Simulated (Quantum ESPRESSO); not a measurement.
A calculation with Quantum ESPRESSO 7.5 of ZrRh (native input, structure typed inline):

Contents of pw.in:

```
&CONTROL
  calculation = 'scf'
  prefix = 'pwscf'
  outdir = './tmp'
  pseudo_dir = './pseudo'
  tprnfor = .true.
  tstress = .true.
  disk_io = 'nowf'
/
&SYSTEM
  ibrav = 0
  nat = 2
  ntyp = 2
  ecutwfc = 60
  ecutrho = 440
  nbnd = 22
  occupations = 'smearing'
  smearing = 'fd'
  degauss = 0.00367493
/
&ELECTRONS
  conv_thr = 4d-10
  electron_maxstep = 120
  mixing_beta = 0.5
/
ATOMIC_SPECIES
Rh   102.9055 Rh_ONCV_PBE-1.0.oncvpsp.upf
Zr    91.2240 Zr_pbe_v1.uspp.F.UPF
CELL_PARAMETERS angstrom
   3.2827227300    0.0000000000    0.0000000000
   0.0000000000    3.2827227300    0.0000000000
   0.0000000000    0.0000000000    3.2827227300
ATOMIC_POSITIONS crystal
Rh     0.0000000000    0.0000000000    0.0000000000
Zr     0.5000000000    0.5000000000    0.5000000000
K_POINTS automatic
8 8 8 0 0 0
```

Potentials or basis: SSSP 1.3 efficiency PBE.

Command:

```sh
$ OMP_NUM_THREADS=1 pw.x -in pw.in > pw.out
```

The cell comes from a database or a generator and needn't be the stable form of this composition.

Problem. Write the same calculation in another form: ASE script, structure from a P1 CIF.

Solution. As run:

The input run.py:

```python
import numpy as np
from ase.calculators.espresso import Espresso, EspressoProfile
from ase.io import read

atoms = read('ZrRh.cif')

input_data = {
    'control': {'calculation': 'scf', 'prefix': 'pwscf', 'outdir': './tmp', 'tprnfor': True, 'tstress': True, 'disk_io': 'nowf'},
    'system': {'ecutwfc': 60.0, 'ecutrho': 440.0, 'nbnd': 22, 'occupations': 'smearing', 'smearing': 'fd', 'degauss': 0.00367493},
    'electrons': {'conv_thr': 4e-10, 'electron_maxstep': 120, 'mixing_beta': 0.5},
}
pseudopotentials = {'Rh': 'Rh_ONCV_PBE-1.0.oncvpsp.upf', 'Zr': 'Zr_pbe_v1.uspp.F.UPF'}
profile = EspressoProfile(command='pw.x', pseudo_dir='pseudo')
dft = Espresso(profile=profile, input_data=input_data, pseudopotentials=pseudopotentials, kpts=(8, 8, 8), koffset=(0, 0, 0))
atoms.calc = dft

print(f'energy {atoms.get_potential_energy():.8f} eV')
print('forces (eV/A)')
print(np.round(atoms.get_forces(), 6))
print('stress (eV/A^3, Voigt)')
print(np.round(atoms.get_stress(), 8))
print(f'Fermi level {dft.get_fermi_level():.4f} eV')
```

ZrRh.cif

```cif
data_ZrRh
_cell_length_a 3.28272273
_cell_length_b 3.28272273
_cell_length_c 3.28272273
_cell_angle_alpha 90.00000000
_cell_angle_beta 90.00000000
_cell_angle_gamma 90.00000000
_space_group_name_H-M_alt 'P1'
_space_group_name_Hall 'P 1'
_space_group_IT_number 1
loop_
_space_group_symop_operation_xyz
'x,y,z'
loop_
_atom_site_label
_atom_site_type_symbol
_atom_site_symmetry_multiplicity
_atom_site_Wyckoff_symbol
_atom_site_fract_x
_atom_site_fract_y
_atom_site_fract_z
_atom_site_occupancy
Rh1 Rh 1 a 0.0000000000 0.0000000000 0.0000000000 1
Zr1 Zr 1 a 0.5000000000 0.5000000000 0.5000000000 1
```

Potentials or basis: SSSP 1.3 efficiency PBE.

Run with:

```console
$ OMP_NUM_THREADS=1 python run.py
```

Both were run:

|  | native input, structure typed inline | ASE script, structure from a P1 CIF |
| --- | --- | --- |
| Pressure | 1.1 GPa | 1.1 GPa |
| Band gap on the k mesh | none (metal or under the smearing width) | none (metal or under the smearing width) |

Keys that steer only the numerical path or the files written may differ.

Time and hardware: of two timed runs behind this (PBE single point; inputs of 2 atoms), the shorter took 15 s of wall time and the longer 16 s, on one thread of Arm Neoverse V2. The hosts were shared, so the times are rough.
